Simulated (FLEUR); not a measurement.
## CuO: equation of state with PBEsol

The system is CuO.

```xyz
4
Lattice="2.8795 0.0000 0.0000 0.0391 2.8793 0.0000 0.0175 0.0172 5.1763" Properties=species:S:1:pos:R:3 pbc="T T T"
Cu    0.0195    1.4396    0.0000
Cu    1.4485    0.0086    2.5882
O     2.8881    0.0177    3.8817
O     0.0479    2.8788    1.2947
```

The cell comes from a database or a generator and needn't be the stable form of this composition.

```
Program             : FLEUR MaX-R8.1 (later development tree)
Task                : equation of state
Functional          : PBEsol
Potentials or basis : all-electron
Basis               : FLAPW
Kmax                : 5.27 1/bohr
k mesh              : 9 × 9 × 5
Occupations         : fermi-dirac, width 0.05 eV
Spin                : no spin polarisation
```

The equilibrium volume is 10.60 Å³/atom and the bulk modulus at fixed shape and positions is 175 GPa. The pressure derivative of the bulk modulus is 4.7 (rough: it moves with the points fitted).

Energy against volume, from the lowest point:
```tsv
volume (Å³/atom)	energy (meV/atom)
10.085	14.12
10.300	4.02
10.729	0.00
11.158	13.68
11.373	26.06
```

Caveat: the cell was scaled at fixed shape and fractional positions, which overstates the stiffness of a crystal with free parameters, most of all of layers and chains; the run has no spin polarisation.
